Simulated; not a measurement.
Runs of the program on Si. Symmetry: Fmmm, No. 69, orthorhombic system. The conventional cell has a = 4.845 Å, b = 5.320 Å, c = 9.286 Å, α = 90.00°, β = 90.00°, γ = 90.00°. Around Si (site symmetry mm2) lie 6 Si at 2.48 to 2.72 Å. Si (site symmetry m2m) has 5 Si at 2.42 to 2.51 Å as nearest neighbours. This isn't the form of Si at room conditions, which is diamond.

```tsv
task	level	cell	k mesh	cutoff (eV)	points for each segment of the path	gap on the mesh (eV)	relaxed volume (Å³/atom)	largest force (eV/Å)
band structure	HSE06	as given	6 × 6 × 6	420	4	none	-	(a)
relaxation of cell and atoms	PBE0	relaxed	6 × 6 × 6	420	-	none	(b)	-
band structure	r2SCAN	as given	8 × 8 × 8	500	14	none	-	0.09
single point	PBE0	as given	6 × 6 × 6	420	-	none	-	0.07
relaxation of cell and atoms	HSE06	relaxed	6 × 6 × 6	420	-	none	15.17	0.01
```

Alike in all rows: potentials or basis built-in PAW; no spin polarisation; smearing fermi-dirac 0.05 eV.

Q: Estimate the missing entries.

A: (a) 0.04; (b) 15.12.

Caveats: the PAW data sets come from PBE, with cores solved anew for the run's functional, which leaves a small shift of forces and pressure; the plane-wave basis is chosen anew once the cell has moved, so the energies of steps on either side of that aren't comparable (some runs).

A k mesh can miss the band edges.

A gap of «none» marks a metal or a gap under the smearing width.

Not every run made on this cell is shown here.

Run times: 5 timed runs behind this (inputs of 4 atoms) needed 5.8 s to 1.7 min of wall time each (median 76 s), on 2 threads of AMD EPYC 7R13 (Zen 3) or Intel Xeon 6975P-C (Granite Rapids), plus one NVIDIA H100 GPU for 4 of the runs. For example: r2SCAN band structure, 5.8 s on 2 threads; HSE06 cell relaxation, 1.7 min on one NVIDIA H100 GPU, with 2 threads. Each time covers all that its run computed. The hosts were shared with other jobs. The program was a development build.
